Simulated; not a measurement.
# How MnRh stores the work of compression

These are results of DFT r2SCAN, scalar-relativistic, plane waves, PAW, not measurements. (500 eV cutoff, 14×14×14 k-mesh, Gaussian smearing of 0.10 eV, collinear spin)

The relaxed crystal:

```xyz
2
Lattice="3.0237 0.0000 0.0000 0.0000 3.0237 0.0000 0.0000 0.0000 3.0237" Properties=species:S:1:pos:R:3 pbc="T T T"
Mn    0.0000    0.0000    0.0000
Rh    1.5119    1.5119    1.5119
```

Cell and atoms were relaxed at each target pressure within the start's symmetry (Pm-3m), at zero temperature; other phases can be more stable under pressure. H = E + PV with P the target; E is the free energy at the smearing used, whose derivative the pressure is, per atom and counted from zero pressure.

With moments and this functional the run may sit in a state above the lowest one.

```tsv
P (GPa)	V (Å³/atom)	E − E0 (meV)	H − H0 (meV)
0	13.823	0.0	0.0
2	13.676	0.9	171.6
5	13.478	5.2	425.8
10	13.178	19.0	841.5
20	12.683	64.8	1648.0
40	11.940	201.3	3182.3
```

Question: Thermodynamics gives dH/dP = V along a relaxed path. Integrate V over P by the trapezoid rule and compare with the computed enthalpies.

Answer: With 1 eV/Å³ = 160.22 GPa, each step adds the mean volume times ΔP / 160.22:
| P (GPa) | ∫V dP (meV) | H − H0 (meV) | difference (meV) |
| --- | --- | --- | --- |
| 2 | 171.6 | 171.6 | 0.0 |
| 5 | 425.8 | 425.8 | 0.1 |
| 10 | 841.8 | 841.5 | 0.2 |
| 20 | 1648.8 | 1648.0 | 0.8 |
| 40 | 3185.7 | 3182.3 | 3.4 |

V(P) curves upward, so the trapezoid rule runs high; integrating a smooth curve through the same points (P as a polynomial of degree 4 in ln V) puts that excess at about 3.4 meV at 40 GPa, against the 3.4 meV found.

Question: At 40 GPa, how much of the enthalpy change is stored energy and how much is the PV term?

Answer: E rises by 201 meV/atom and PV is 40 × 11.940 / 160.22 = 2981 meV/atom, so PV makes 94 % of ΔH. So between rival structures at high pressure a small difference in volume can outweigh the difference in energy: 1 % of this volume is worth 29.8 meV/atom at this pressure.

Question: What bulk modulus do the lowest pressures give?

Answer: From the pressures that the runs reached, -2.01 GPa (13.981 Å³) and 2.00 GPa (13.676 Å³), B = −ΔP/Δln V = 4.01 / 0.0221 = 181 GPa, a mean over that range.

Cost: 7 of the runs behind this (inputs of 2 atoms) needed 93 s to 2.4 min of wall time each (median 1.9 min), on one thread of Arm Neoverse V1. Among them: r2SCAN cell relaxation, 2.4 min. Launch command: `dft run input.yaml --threads 1 --pin off --max-ram 2560MiB --backend cpu --events-out ev --progress --plain --runs-dir out`. The hosts were shared, and the program was a development build.
